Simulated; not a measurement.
# K₂ThMo₃O₁₂ and a variant

Base: a refined structure from the COD, ions relaxed with PBE at fixed cell.

```yaml
crystal:
  lattice:
    - [8.82450, -6.07150, 0.00000]
    - [8.82450, 6.07150, 0.00000]
    - [-1.45785, 0.00000, 5.16708]
  atoms:
    - { symbol: K, position: [0.78945, 0.54513, 0.42286] }
    - { symbol: K, position: [0.45487, 0.21055, 0.07714] }
    - { symbol: K, position: [0.21055, 0.45487, 0.57714] }
    - { symbol: K, position: [0.54513, 0.78945, 0.92286] }
    - { symbol: Th, position: [0.12838, 0.87162, 0.75000] }
    - { symbol: Th, position: [0.87162, 0.12838, 0.25000] }
    - { symbol: Mo, position: [0.35732, 0.64268, 0.25000] }
    - { symbol: Mo, position: [0.64268, 0.35732, 0.75000] }
    - { symbol: Mo, position: [0.95410, 0.73190, 0.10170] }
    - { symbol: Mo, position: [0.26810, 0.04590, 0.39830] }
    - { symbol: Mo, position: [0.04590, 0.26810, 0.89830] }
    - { symbol: Mo, position: [0.73190, 0.95410, 0.60170] }
    - { symbol: O, position: [0.96547, 0.88600, 0.34854] }
    - { symbol: O, position: [0.11400, 0.03453, 0.15146] }
    - { symbol: O, position: [0.03453, 0.11400, 0.65146] }
    - { symbol: O, position: [0.88600, 0.96547, 0.84854] }
    - { symbol: O, position: [0.36559, 0.48576, 0.06456] }
    - { symbol: O, position: [0.51424, 0.63441, 0.43544] }
    - { symbol: O, position: [0.63441, 0.51424, 0.93544] }
    - { symbol: O, position: [0.48576, 0.36559, 0.56456] }
    - { symbol: O, position: [0.80285, 0.74645, 0.88840] }
    - { symbol: O, position: [0.25355, 0.19715, 0.61160] }
    - { symbol: O, position: [0.19715, 0.25355, 0.11160] }
    - { symbol: O, position: [0.74645, 0.80285, 0.38840] }
    - { symbol: O, position: [0.99334, 0.59246, 0.25007] }
    - { symbol: O, position: [0.40754, 0.00666, 0.24993] }
    - { symbol: O, position: [0.00666, 0.40754, 0.74993] }
    - { symbol: O, position: [0.59246, 0.99334, 0.75007] }
    - { symbol: O, position: [0.23041, 0.68467, 0.46078] }
    - { symbol: O, position: [0.31533, 0.76959, 0.03922] }
    - { symbol: O, position: [0.76959, 0.31533, 0.53922] }
    - { symbol: O, position: [0.68467, 0.23041, 0.96078] }
    - { symbol: O, position: [0.92098, 0.29755, 0.10130] }
    - { symbol: O, position: [0.70245, 0.07902, 0.39870] }
    - { symbol: O, position: [0.07902, 0.70245, 0.89870] }
    - { symbol: O, position: [0.29755, 0.92098, 0.60130] }
```

Atom numbers follow the list; atoms alike are taken as one site, whose name carries the number of the first.

Method: Kohn–Sham DFT, PBE, plane waves and PAW, scalar-relativistic, 420 eV cutoff, Γ-centred 2×2×4 k-points, Fermi–Dirac smearing 0.02 eV.

Question: Variant: z compressed by 4 %, ions at fixed fractional positions. What happens to the gradients (10²¹ V/m²)?

Answer: 

```
site           atoms  V_zz base  η base  V_zz variant  η variant
   K      1, 2, 3, 4       1.20    0.69          1.25       0.41
  Th            5, 6     -16.72    0.94          21.7       0.74
 Mo7            7, 8       2.33    0.93         -3.87       0.33
 Mo9   9, 10, 11, 12       6.24    0.72         -5.70       1.00
 O13  13, 14, 15, 16       3.60    0.24          3.31       0.19
 O17  17, 18, 19, 20      -2.12    0.19         -1.99       0.32
 O21  21, 22, 23, 24      -2.35    0.38         -2.07       0.28
 O25  25, 26, 27, 28      -2.24    0.25         -2.25       0.21
 O29  29, 30, 31, 32       3.41    0.66          3.11       0.68
 O33  33, 34, 35, 36       2.99    0.94          2.73       0.89
```

The largest change of V_zz along a kept axis is on O29, from 3.41 to 3.11. The whole tensor moves most on Th, by 10.38 along its most changed direction. In per cent, |V_zz| changes by +4 on K, -12 to 0 on O (all sites that start above 0.5, bar those whose gradient vanishes or changes sign or whose main axis turns by over 40°). Where |V_zz| stays above 0.1 and the axes keep their order, η moves most on K, from 0.69 to 0.41. On Th, Mo9, Mo7 the largest principal value lies along another axis in the second run, so the two V_zz can't be compared directly.

Spin–orbit coupling is left out, which shifts gradients on Th by tens of per cent.
For the variant: At this changed cell the PBE pressure is 9 GPa. The atoms aren't relaxed in the changed cell (largest force 1.3 eV/Å).

Cost: of two timed runs behind this (inputs of 36 atoms), the shorter took 2 min of wall time and the longer 6.3 min, on one thread of Arm Neoverse V2. Launch command: `dft run input.yaml --threads 1 --pin off --max-ram 3072MiB --backend cpu --events-out ev --progress --plain --runs-dir out`. The hosts were shared, so the times are rough. The program was a development build.
